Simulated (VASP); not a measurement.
SnS2 (Berndtite-2T):

```xyz
3
Lattice="3.6390 0.0000 0.0000 -1.8195 3.1515 0.0000 0.0000 0.0000 5.8680" Properties=species:S:1:pos:R:3 pbc="T T T"
Sn    0.0000    0.0000    0.0000
S     1.8195    1.0505    4.4010
S     0.0000    2.1010    1.4670
```

* Program: VASP 6.6.1
* Task: relaxation of cell and atoms
* Functional: optB88-vdW
* Potentials or basis: VASP PAW PBE potentials, release 64 (Sn_d, S)
* Cutoff: 600 eV
* k mesh: 8 × 8 × 5
* Occupations: fermi-dirac, width 0.05 eV
* Spin: no spin polarisation

At the start: pressure 4.1 GPa; volume 22.43 Å³/atom.

Problem. How do energy, volume and symmetry change on relaxing?

Solution. Over 5 steps the energy falls by 14.4 meV/atom and the volume is 23.49 Å³/atom (+4.7 %); space group P-3m1 (No. 164, to 0.05 Å).

The path:
```tsv
step	energy change (eV)	largest force (eV/Å)	pressure (GPa)	volume (Å³)
1	0.0000	0.4331	4.11	67.30
2	-0.0119	0.4422	-2.88	73.06
3	-0.0420	0.0707	0.04	70.31
4	-0.0431	0.0242	-0.02	70.42
5	-0.0433	0.0001	0.00	70.48
```

Final structure:
```cif
data_structure
_symmetry_space_group_name_H-M 'P 1'
_symmetry_Int_Tables_number 1
_cell_length_a 3.7102
_cell_length_b 3.7102
_cell_length_c 5.9121
_cell_angle_alpha 90.000
_cell_angle_beta 90.000
_cell_angle_gamma 120.000
_cell_volume 70.48
loop_
_atom_site_label
_atom_site_type_symbol
_atom_site_fract_x
_atom_site_fract_y
_atom_site_fract_z
_atom_site_occupancy
Sn1 Sn 0.00000 0.00000 0.00000 1
S1 S 0.66667 0.33333 0.74884 1
S2 S 0.33333 0.66667 0.25116 1
```

Caveat: the PAW data sets were made with another functional, which shifts forces and pressure a little.

Time and hardware: the optB88-vdW cell relaxation behind this (3 atoms in its input) took 8.5 min of wall time on one MPI rank of Intel Xeon Platinum 8259CL (Skylake/Cascade Lake). Launch command: `mpirun -np 1 vasp_std > vasp.out`. The host was shared with other jobs.
